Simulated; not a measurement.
InTe: band structure with BLYP+D3(BJ)

The system is InTe.

```xyz
2
Lattice="0.0000 3.0800 3.0800 3.0800 0.0000 3.0800 3.0800 3.0800 0.0000" Properties=species:S:1:pos:R:3 pbc="T T T"
Te    3.0800    3.0800    3.0800
In    0.0000    0.0000    0.0000
```

* Program: an electronic-structure code
* Task: band structure
* Functional: BLYP
* Dispersion: D3(BJ)
* Potentials or basis: NC
* Cutoff: 1120 eV (not typed: the program's choice for these potentials)
* k mesh: 8 × 8 × 8
* Occupations: cold, width 0.15 eV
* Spin: collinear spin, ferromagnetic start
* Starting moments: [0.5, 0.0] μB
* Path: [["G", "X", "W", "K", "G", "L", "U", "W", "L", "K"], ["U", "X"]]
* Points for each segment of the path: 14

The pressure is 1.6 GPa. The band gap on the k mesh is none (metal or under the smearing width). The net moment is 0.00 μB per cell and the absolute moment is 0.00 μB per cell.

Levels at the corners of the path, in eV from the Fermi level:
Spin up:
```
point  band 11  band 12  band 13  band 14  band 15  band 16  band 17  band 18  band 19  band 20
    Γ   -12.72    -2.45    -1.71    -1.71    -1.71     5.21     5.21     5.21     5.78     5.78
    X   -11.00    -5.20    -4.20    -3.30    -3.30     3.08     6.77     6.77     8.03    10.67
    W   -11.01    -5.62    -4.40    -4.40     0.19     2.56     5.50     5.50     8.06     8.06
    K   -11.06    -5.83    -4.77    -2.77    -1.51     4.17     4.68     5.83     6.83     9.39
    Γ   -12.72    -2.45    -1.71    -1.71    -1.71     5.21     5.21     5.21     5.78     5.78
    L   -11.59    -7.05    -1.43    -1.43     1.25     1.95     1.96     1.96     8.95     9.89
    U   -11.06    -5.83    -4.77    -2.77    -1.51     4.17     4.68     5.83     6.83     9.39
    W   -11.01    -5.62    -4.40    -4.40     0.19     2.56     5.50     5.50     8.06     8.06
    L   -11.59    -7.05    -1.43    -1.43     1.25     1.95     1.96     1.96     8.95     9.89
    K   -11.06    -5.83    -4.77    -2.77    -1.51     4.17     4.68     5.83     6.83     9.39
    U   -11.06    -5.83    -4.77    -2.77    -1.51     4.17     4.68     5.83     6.83     9.39
    X   -11.00    -5.20    -4.20    -3.30    -3.30     3.08     6.77     6.77     8.03    10.67
```
Spin down:
| point | band 11 | band 12 | band 13 | band 14 | band 15 | band 16 | band 17 | band 18 | band 19 | band 20 |
| --- | --- | --- | --- | --- | --- | --- | --- | --- | --- | --- |
| Γ | -12.72 | -2.45 | -1.71 | -1.71 | -1.71 | 5.21 | 5.21 | 5.21 | 5.78 | 5.78 |
| X | -11.00 | -5.20 | -4.20 | -3.30 | -3.30 | 3.08 | 6.77 | 6.77 | 8.03 | 10.67 |
| W | -11.01 | -5.62 | -4.40 | -4.40 | 0.19 | 2.56 | 5.50 | 5.50 | 8.06 | 8.06 |
| K | -11.06 | -5.83 | -4.77 | -2.77 | -1.51 | 4.17 | 4.68 | 5.83 | 6.83 | 9.39 |
| Γ | -12.72 | -2.45 | -1.71 | -1.71 | -1.71 | 5.21 | 5.21 | 5.21 | 5.78 | 5.78 |
| L | -11.59 | -7.05 | -1.43 | -1.43 | 1.25 | 1.95 | 1.96 | 1.96 | 8.95 | 9.89 |
| U | -11.06 | -5.83 | -4.77 | -2.77 | -1.51 | 4.17 | 4.68 | 5.83 | 6.83 | 9.39 |
| W | -11.01 | -5.62 | -4.40 | -4.40 | 0.19 | 2.56 | 5.50 | 5.50 | 8.06 | 8.06 |
| L | -11.59 | -7.05 | -1.43 | -1.43 | 1.25 | 1.95 | 1.96 | 1.96 | 8.95 | 9.89 |
| K | -11.06 | -5.83 | -4.77 | -2.77 | -1.51 | 4.17 | 4.68 | 5.83 | 6.83 | 9.39 |
| U | -11.06 | -5.83 | -4.77 | -2.77 | -1.51 | 4.17 | 4.68 | 5.83 | 6.83 | 9.39 |
| X | -11.00 | -5.20 | -4.20 | -3.30 | -3.30 | 3.08 | 6.77 | 6.77 | 8.03 | 10.67 |

Run time: 60 s on 1 thread of Arm Neoverse V1, on a shared host, peak memory 0.84 GiB.

Caveat: the potentials were made for another functional, which shifts forces and pressure; spin-orbit coupling is left out, which moves the levels of the heavy elements; pairwise dispersion overbinds metals, which lowers pressure and volume; the starting moments weren't kept.
